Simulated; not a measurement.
HfW2 under changes of volume

One of the cells (18.226 Å³/atom); the others are scaled copies at fixed shape and fractional positions:

```
W Hf
1.0
     0.00000    3.79550    3.79550
     3.79550    0.00000    3.79550
     3.79550    3.79550    0.00000
W Hf
4 2
Direct
  0.12500 0.62500 0.12500
  0.12500 0.12500 0.62500
  0.62500 0.12500 0.12500
  0.12500 0.12500 0.12500
  0.75000 0.75000 0.75000
  0.50000 0.50000 0.50000
```

```yaml
Program: an electronic-structure code
Functional: PBE
Potentials_or_basis: built-in PAW
Cutoff: "420 eV (not typed: the program's choice for these potentials)"
k_mesh: 6 × 6 × 6
Occupations: fermi-dirac, width 0.05 eV
Spin: no spin polarisation
```

```tsv
volume (Å³/atom)	energy over the lowest point (meV/atom)	pressure (GPa)
17.132	68.19	18.3
17.497	33.27	12.5
17.861	11.01	7.2
18.226	0.30	2.3
18.590	0.00	-2.0
18.955	9.16	-6.0
19.319	?	?
```

**Question.** What does the run at 19.319 Å³/atom give?

**Answer.** Energy over the lowest point 26.92 meV/atom; pressure -9.6 GPa.

Worked out: A Birch-Murnaghan fit of order 3 (a polynomial in V^(-2/3)) to the other rows has its minimum at 18.42 Å³/atom with B0 = V·E''(V) = 220 GPa and B' = 3.9. It gives 26.90 meV/atom at 19.319 Å³/atom, against the run's 26.92, and -dE/dV = -9.6 GPa, against -9.6.

Energies are extrapolated to zero smearing.

Cost: 7 timed runs behind this (PBE single point; inputs of 6 atoms) took 3.2 to 5.6 s of wall time each (median 3.4 s), on 2 threads of Arm Neoverse V1. Launch command: `dft run input.yaml --threads 2 --pin off --max-ram 5120MiB --backend cpu --events-out ev --progress --plain --runs-dir out`. The hosts were shared, and the program was a development build.
